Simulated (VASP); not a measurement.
# AlGaN2 (P3m1) in VASP: band structure with PBE-EpsX

Aim: the band structure of AlGaN2 with PBE-EpsX.

Everything below comes from runs of VASP 6.6.1. Logs are shortened: lines on timing, memory, paths and dates and some standing lists are left out, and cuts for length are marked.

## 1. The crystal as given

It takes space group P3m1 (No. 156, trigonal). Conventional cell: a = 3.145 Å, b = 3.145 Å, c = 5.097 Å, α = 90.00°, β = 90.00°, γ = 120.00°. Ga (site symmetry 3m) is surrounded by 4 N at 1.93 to 1.96 Å. Al (site symmetry 3m) is surrounded by 4 N at 1.89 to 1.90 Å. N (site symmetry 3m) is surrounded by 1 Al at 1.89 Å and 3 Ga at 1.93 Å. N (site symmetry 3m) has 3 Al at 1.90 Å and 1 Ga at 1.96 Å as nearest neighbours.

The cell comes from a database or a generator and needn't be the stable form of this composition.

## 2. Band structure, PBE-EpsX

Contents of POSCAR:

```
AlGaN2
1.0
    3.1452826441      0.0000000000      0.0000000000
   -1.5726413220      2.7238946718      0.0000000000
    0.0000000000      0.0000000000      5.0968937300
Ga Al N
1 1 2
Direct
    0.6666666667      0.3333333333      0.4971742100
    0.0000000000      0.0000000000      0.9992637700
    0.0000000000      0.0000000000      0.6281583900
    0.6666666667      0.3333333333      0.1118036400
```

Contents of INCAR.step1:

```
SYSTEM = AlGaN2
PREC     = Accurate       ! precision mode
ENCUT    = 520            ! plane-wave cutoff, eV
EDIFF    = 1E-8           ! SCF threshold, eV
ISMEAR   = 0              ! smearing method
SIGMA    = 0.02           ! smearing width, eV
LREAL    = .False.        ! projectors in reciprocal space
LASPH    = .True.         ! aspherical terms in the spheres
NELM     = 80             ! most SCF steps
ALGO     = Normal         ! electronic algorithm
ISIF     = 2              ! what is computed and relaxed
LWAVE    = .False.        ! write WAVECAR
LCHARG   = .False.        ! write CHGCAR
GGA      = PE             ! functional
LEPSILON = .True.         ! dielectric tensor by DFPT
```

Contents of KPOINTS.step1:

```
Automatic mesh
0
G
  10 10 6
  0 0 0
```

Contents of INCAR.step2:

```
SYSTEM = AlGaN2
PREC     = Accurate       ! precision mode
ENCUT    = 520            ! plane-wave cutoff, eV
EDIFF    = 1E-5           ! SCF threshold, eV
ISMEAR   = 0              ! smearing method
SIGMA    = 0.02           ! smearing width, eV
LREAL    = .False.        ! projectors in reciprocal space
LASPH    = .True.         ! aspherical terms in the spheres
NELM     = 80             ! most SCF steps
ALGO     = Normal         ! electronic algorithm
ISIF     = 2              ! what is computed and relaxed
LWAVE    = .True.         ! write WAVECAR
LCHARG   = .False.        ! write CHGCAR
NBANDS   = 21             ! bands
GGA      = PE             ! functional
```

Contents of KPOINTS.step2:

```
Automatic mesh
0
Gamma
  6 6 4
  0 0 0
```

Contents of INCAR.step3:

```
SYSTEM = AlGaN2
PREC     = Accurate       ! precision mode
ENCUT    = 520            ! plane-wave cutoff, eV
EDIFF    = 1E-7           ! SCF threshold, eV
ISMEAR   = 0              ! smearing method
SIGMA    = 0.02           ! smearing width, eV
LREAL    = .False.        ! projectors in reciprocal space
LASPH    = .True.         ! aspherical terms in the spheres
NELM     = 80             ! most SCF steps
ALGO     = Normal         ! electronic algorithm
ISIF     = 2              ! what is computed and relaxed
LWAVE    = .False.        ! write WAVECAR
LCHARG   = .False.        ! write CHGCAR
GGA      = PE             ! functional
LHFCALC  = .True.         ! exact exchange
AEXX     = 0.197          ! exact-exchange fraction
PRECFOCK = Fast         
NBANDS   = 21             ! bands
ISTART   = 1            
HFRCUT   = -1
```

Contents of KPOINTS.step3:

```
Automatic mesh
0
Gamma
  6 6 4
  0 0 0
```

Contents of KPOINTS_OPT:

```
path GMKGALHA,LM,KH
10
line-mode
reciprocal
 0.0000000000  0.0000000000  0.0000000000  G
 0.5000000000  0.0000000000  0.0000000000  M

 0.5000000000  0.0000000000  0.0000000000  M
 0.3333333333  0.3333333333  0.0000000000  K

 0.3333333333  0.3333333333  0.0000000000  K
 0.0000000000  0.0000000000  0.0000000000  G

 0.0000000000  0.0000000000  0.0000000000  G
 0.0000000000  0.0000000000  0.5000000000  A

 0.0000000000  0.0000000000  0.5000000000  A
 0.5000000000  0.0000000000  0.5000000000  L

 0.5000000000  0.0000000000  0.5000000000  L
 0.3333333333  0.3333333333  0.5000000000  H

 0.3333333333  0.3333333333  0.5000000000  H
 0.0000000000  0.0000000000  0.5000000000  A

 0.5000000000  0.0000000000  0.5000000000  L
 0.5000000000  0.0000000000  0.0000000000  M

 0.3333333333  0.3333333333  0.0000000000  K
 0.3333333333  0.3333333333  0.5000000000  H
```

Potentials or basis: VASP PAW PBE potentials, release 64 (Ga_d, Al, N).

Run with:

```console
$ cat potpaw_PBE.64/Ga_d/POTCAR potpaw_PBE.64/Al/POTCAR potpaw_PBE.64/N/POTCAR > POTCAR
$ cp INCAR.step1 INCAR
$ cp KPOINTS.step1 KPOINTS
$ mpirun -np 1 vasp_std > vasp.out
$ cp INCAR.step2 INCAR
$ cp KPOINTS.step2 KPOINTS
$ mpirun -np 1 vasp_std > vasp.out
$ cp INCAR.step3 INCAR
$ cp KPOINTS.step3 KPOINTS
$ mpirun -np 1 vasp_std > vasp.out
```

OUTCAR:

```text
SYSTEM = AlGaN2
   PREC = Accurate
   ENCUT = 520
   EDIFF = 1E-7
   ISMEAR = 0
   LREAL = .False.
   LASPH = .True.
   NELM = 80
   ISIF = 2
   GGA = PE
   LHFCALC = .True.
   AEXX = 0.197
   PRECFOCK = Fast
   ISTART = 1

 ion  position               nearest neighbor table
   1  0.667  0.333  0.497-   3 1.93   3 1.93   3 1.93   4 1.96   2 3.12   2 3.12   2 3.12   2 3.14
                             2 3.14   2 3.14
   2  0.000  0.000  0.999-   3 1.89   4 1.90   4 1.90   4 1.90   1 3.12   1 3.12   1 3.12   1 3.14
                             1 3.14   1 3.14
   3  0.000  0.000  0.628-   2 1.89   1 1.93   1 1.93   1 1.93
   4  0.667  0.333  0.112-   2 1.90   2 1.90   2 1.90   1 1.96

  LATTYP: Found a hexagonal cell.
 ALAT       =     3.1452826441
 C/A-ratio  =     1.6204883016

  Lattice vectors:

 A1 = (   3.1452826441,   0.0000000000,   0.0000000000)
 A2 = (  -1.5726413220,   2.7238946718,   0.0000000000)
 A3 = (   0.0000000000,   0.0000000000,   5.0968937300)

Analysis of symmetry for initial positions (statically):
=====================================================================
 Subroutine PRICEL returns:
 Original cell was already a primitive cell.

 Routine SETGRP: Setting up the symmetry group for a
 hexagonal supercell.

 Subroutine GETGRP returns: Found  6 space group operations
 (whereof  6 operations were pure point group operations)
 out of a pool of 24 trial point group operations.

The static configuration has the point symmetry C_3v.

Analysis of symmetry for dynamics (positions and initial velocities):
=====================================================================
 Subroutine PRICEL returns:
 Original cell was already a primitive cell.

 Routine SETGRP: Setting up the symmetry group for a
 hexagonal supercell.

 Subroutine GETGRP returns: Found  6 space group operations
 (whereof  6 operations were pure point group operations)
 out of a pool of 24 trial point group operations.

The dynamic configuration has the point symmetry C_3v.

 Subroutine INISYM returns: Found  6 space group operations
 (whereof  6 operations are pure point group operations),
 and found     1 'primitive' translations

----------------------------------------------------------------------------------------

                                     Primitive cell

  volume of cell :      43.6672

  direct lattice vectors                    reciprocal lattice vectors
     3.145282644  0.000000000  0.000000000     0.317936451  0.183560695  0.000000000
    -1.572641322  2.723894672  0.000000000     0.000000000  0.367121391  0.000000000
     0.000000000  0.000000000  5.096893730     0.000000000  0.000000000  0.196197930

  length of vectors
     3.145282644  3.145282644  5.096893730     0.367121391  0.367121391  0.196197930

  position of ions in fractional coordinates (direct lattice)
     0.666666667  0.333333333  0.497174210
     0.000000000  0.000000000  0.999263770
     0.000000000  0.000000000  0.628158390
     0.666666667  0.333333333  0.111803640

  ion indices of the primitive-cell ions
   primitive index   ion index
                 1           1
                 2           2
                 3           3
                 4           4

----------------------------------------------------------------------------------------

 KPOINTS: Automatic mesh

Automatic generation of k-mesh.
 Grid dimensions read from file:
 generate k-points for:    6    6    4

 Generating k-lattice:

  Cartesian coordinates                     Fractional coordinates (reciprocal lattice)
     0.052989408  0.030593449  0.000000000     0.166666667  0.000000000  0.000000000
     0.000000000  0.061186898  0.000000000     0.000000000  0.166666667  0.000000000
     0.000000000  0.000000000  0.049049483     0.000000000  0.000000000  0.250000000

  Length of vectors
     0.061186898  0.061186898  0.049049483

  Shift w.r.t. Gamma in fractional coordinates (k-lattice)
     0.000000000  0.000000000  0.000000000

 Subroutine IBZKPT returns following result:
 ===========================================

 Found     24 irreducible k-points:

 Following reciprocal coordinates:
            Coordinates               Weight
  0.000000  0.000000  0.000000      1.000000
  0.166667 -0.000000  0.000000      6.000000
  0.333333 -0.000000  0.000000      6.000000
  0.500000  0.000000  0.000000      3.000000
  0.166667  0.166667  0.000000      6.000000
  0.333333  0.166667  0.000000     12.000000
[... 16 lines left out ...]
  0.333333  0.166667  0.500000     12.000000
  0.333333  0.333333  0.500000      2.000000
   k-points           NKPTS =     24   k-points in BZ     NKDIM =    144   number of bands    NBANDS=     21
   number of dos      NEDOS =    301   number of ions     NIONS =      4
   total plane-waves  NPLWV =  23040
   dimension x,y,z NGX =    24 NGY =   24 NGZ =   40
   dimension x,y,z NGXF=    48 NGYF=   48 NGZF=   80
   ions per type =               1   1   2
   NGX,Y,Z   is equivalent  to a cutoff of  12.69, 12.69, 13.05 a.u.
   NGXF,Y,Z  is equivalent  to a cutoff of  25.37, 25.37, 26.09 a.u.
 SYSTEM =  AlGaN2
   PREC   = accura    normal or accurate (medium, high low for compatibility)
   ISTART =      1    job   : 0-new  1-cont  2-samecut
   ICHARG =      0    charge: 1-file 2-atom 10-const
   ISPIN  =      1    spin polarized calculation?
   LNONCOLLINEAR =      F non collinear calculations
   LSORBIT =      F    spin-orbit coupling
   LASPH  =      T    aspherical Exc in radial PAW
   ENCUT  =  520.0 eV  38.22 Ry    6.18 a.u.   5.85  5.85  9.48*2*pi/ulx,y,z
   NELM   =     80;   NELMIN=  2; NELMDL=  0     # of ELM steps
   EDIFF  = 0.1E-06   stopping-criterion for ELM
   LREAL  =      F    real-space projection
   EDIFFG = 0.1E-05   stopping-criterion for IOM
   NSW    =      0    number of steps for IOM
   IBRION =     -1    ionic relax: 0-MD 1-quasi-New 2-CG
   NFREE  =      0    steps in history (QN), initial steepest desc. (CG)
   ISIF   =      2    stress and relaxation
   ISYM   =      3    0-nonsym 1-usesym 2-fastsym
   POTIM  = 0.5000    time-step for ionic-motion
   TEBEG  =    0.0;   TEEND  =   0.0 temperature during run
   PSTRESS=    0.0 pullay stress
   NELECT =      26.0000    total number of electrons
   NUPDOWN=      -1.0000    fix difference up-down
   EMIN   =  10.00;   EMAX   =-10.00  energy-range for DOS
   EFERMI =   0.00;   METHOD = LEGACY
   ISMEAR =     0;   SIGMA  =   0.02  broadening in eV -4-tet -1-fermi 0-gaus
   EFERMI_NEDOS =   21; number of points for ismear=-14 and -15
   IALGO  =     38    algorithm
   IMIX   =      1    mixing-type and parameters
     AMIX     =   0.40;   BMIX     =  1.00
     AMIX_MAG =   1.60;   BMIX_MAG =  1.00
  volume/ion in A,a.u.               =      10.92        73.67
  Fermi-wavevector in a.u.,A,eV,Ry     =   1.377254  2.602633 25.807925  1.896829
  Thomas-Fermi vector in A             =   2.502424
   LORBIT       =      0    0 simple, 1 ext, 2 COOP (PROOUT), +10 PAW based schemes
   GGA     = PE    functional components
   LHFCALC =     T    Hartree Fock is set to
   PRECFOCK=fast      Normal, Fast or Accurate (Low or Medium for compatibility)
   ENCUT4O =  -1.0   cutoff for four orbital integrals eV
   NKREDX  =     1    reduce k-point grid by
   NKREDY  =     1    reduce k-point grid by
   NKREDZ  =     1    reduce k-point grid by
   AEXX    =    0.1970 exact exchange contribution
   HFSCREEN=    0.0000 screening length (either q_TF or 0.3 A-1)
   HFSCREENC=   0.0000 screening length for correlation (either q_TF or 0.3 A-1)
   ENCUTFOCK=  -1.0 apply spherical cutoff to Coloumb kernel
   IVDW    =     0    specifies the selected vdW correction
   LEPSILON=     F    determine dielectric tensor
   LRPA    =     F    only Hartree local field effects (RPA)
 non-spin polarized calculation
 Gauss-broadening in eV      SIGMA  =   0.02
  energy-cutoff  :      520.00
  volume of cell :       43.67
 maximum number of plane-waves:      1194
 NGX is ok and might be reduce to    24
  NGX = 14; NGY = 14; NGZ = 24

 number of electron      26.0000011 magnetization

 Free energy of the ion-electron system (eV)
  ---------------------------------------------------
  ext. energy  EPLUGINS =         0.00000000
  ---------------------------------------------------
  free energy    TOTEN  =       -32.49152296 eV

  energy without entropy =      -32.49152296  energy(sigma->0) =      -32.49152296

 E-fermi :   4.9309     XC(G=0):  -9.4101

 val. band max:        4.8171882312   @ k =   0.0000   0.0000   0.0000
 cond. band min:       9.2938009031   @ k =   0.0000   0.0000   0.0000
 fundamental gap:      4.4766126719
 Fermi energy:         4.9308535579

 k-point     1 :       0.0000    0.0000    0.0000
  band No.  band energies     occupation
      1     -12.0882      2.00000
      2     -10.9880      2.00000
      3     -10.0046      2.00000
      4     -10.0046      2.00000
      5      -9.7347      2.00000
      6      -9.7347      2.00000
[... 13 lines left out ...]
     20      19.0372      0.00000
     21      19.0372      0.00000

 k-point     2 :       0.1667   -0.0000    0.0000
  band No.  band energies     occupation
      1     -11.8043      2.00000
      2     -10.9134      2.00000
      3      -9.9576      2.00000
      4      -9.9275      2.00000
      5      -9.7644      2.00000
      6      -9.7349      2.00000
[... 13 lines left out ...]
     20      18.8256      0.00000
     21      19.3372      0.00000
[... 487 lines left out ...]
      5      -9.7252      2.00000
      6      -8.9820      2.00000
[... 13 lines left out ...]
     20      19.5274      0.00000
     21      19.9826      0.00000

 k-point    24 :       0.3333    0.3333    0.5000
  band No.  band energies     occupation
      1     -11.1873      2.00000
      2     -10.3331      2.00000
      3      -9.9086      2.00000
      4      -9.8050      2.00000
      5      -9.7605      2.00000
      6      -8.8041      2.00000
[... 13 lines left out ...]
     20      19.7281      0.00000
     21      21.3974      0.00000

------------------------ aborting loop because EDIFF is reached ----------------------------------------

  FORCE on cell =-STRESS in cart. coord.  units (eV):
  Direction    XX          YY          ZZ          XY          YZ          ZX
  --------------------------------------------------------------------------------------
  -------------------------------------------------------------------------------------
  Total        0.0919293      0.0919293      0.0561144      0.0000000      0.0000000     -0.0000000
  in kB        3.3729442      3.3729442      2.0588713      0.0000000      0.0000000     -0.0000000
  external PRESSURE =       2.9349199 kB  Pullay stress =       0.0000000 kB

 VOLUME and BASIS-vectors are now :
 -----------------------------------------------------------------------------
  energy-cutoff  :      520.00
  volume of cell :       43.67
      direct lattice vectors                 reciprocal lattice vectors
     3.145282644  0.000000000  0.000000000     0.317936451  0.183560695  0.000000000
    -1.572641322  2.723894672  0.000000000     0.000000000  0.367121391  0.000000000
     0.000000000  0.000000000  5.096893730     0.000000000  0.000000000  0.196197930

 POSITION                                       TOTAL-FORCE (eV/Angst)
 -----------------------------------------------------------------------------------
      1.57264      0.90796      2.53404         0.000000     -0.000000      0.065819
      0.00000      0.00000      5.09314         0.000000      0.000000     -0.022628
      0.00000      0.00000      3.20166        -0.000000     -0.000000     -0.097875
      1.57264      0.90796      0.56985        -0.000000     -0.000000      0.054684
 -----------------------------------------------------------------------------------
    total drift:                                0.000001     -0.000000      0.000454

  FREE ENERGIE OF THE ION-ELECTRON SYSTEM (eV)
  ---------------------------------------------------
  free  energy   TOTEN  =       -32.4915229554 eV

  energy  without entropy=      -32.4915229554  energy(sigma->0) =      -32.49152296
```

It took 77 min on 1 thread of Intel Xeon 6975P-C (Granite Rapids), shared host; peak memory 0.59 GiB.

What came out:

- Free energy: -32.4915 eV
- Pressure: 0.3 GPa
- Largest force: 0.098 eV/Å
- Band gap on the k mesh: 4.48 eV, direct
- Band gap along the path: 4.48 eV, direct

Forces on the atoms (eV/Å):
```
Ga   0.000  0.000  0.066
Al   0.000  0.000 -0.023
N    0.000  0.000 -0.098
N    0.000  0.000  0.055
```

Levels at the corners of the path, in eV from the valence-band top:
```csv
point,band 10,band 11,band 12,band 13,band 14,band 15,band 16,band 17
Γ,-1.23,-0.13,0.00,0.00,4.48,7.26,11.70,12.40
M,-4.13,-2.65,-2.23,-0.95,6.86,7.50,8.58,11.77
M,-4.13,-2.65,-2.23,-0.95,6.86,7.50,8.58,11.77
K,-4.39,-3.06,-2.89,-2.82,6.53,10.14,10.33,10.62
K,-4.39,-3.06,-2.89,-2.82,6.53,10.14,10.33,10.62
Γ,-1.23,-0.13,0.00,0.00,4.48,7.26,11.70,12.40
Γ,-1.23,-0.13,0.00,0.00,4.48,7.26,11.70,12.40
A,-1.02,-1.02,-0.22,-0.22,6.67,7.34,10.82,11.56
A,-1.02,-1.02,-0.22,-0.22,6.67,7.34,10.82,11.56
L,-2.10,-2.00,-1.76,-1.53,6.15,6.66,9.62,10.82
L,-2.10,-2.00,-1.76,-1.53,6.15,6.66,9.62,10.82
H,-4.46,-4.25,-1.43,-1.15,8.36,8.68,8.96,9.38
H,-4.46,-4.25,-1.43,-1.15,8.36,8.68,8.96,9.38
A,-1.02,-1.02,-0.22,-0.22,6.67,7.34,10.82,11.56
L,-2.10,-2.00,-1.76,-1.53,6.15,6.66,9.62,10.82
M,-4.13,-2.65,-2.23,-0.95,6.86,7.50,8.58,11.77
K,-4.39,-3.06,-2.89,-2.82,6.53,10.14,10.33,10.62
H,-4.46,-4.25,-1.43,-1.15,8.36,8.68,8.96,9.38
```

Caveat: the PAW data sets were made with another functional, which shifts forces and pressure a little.
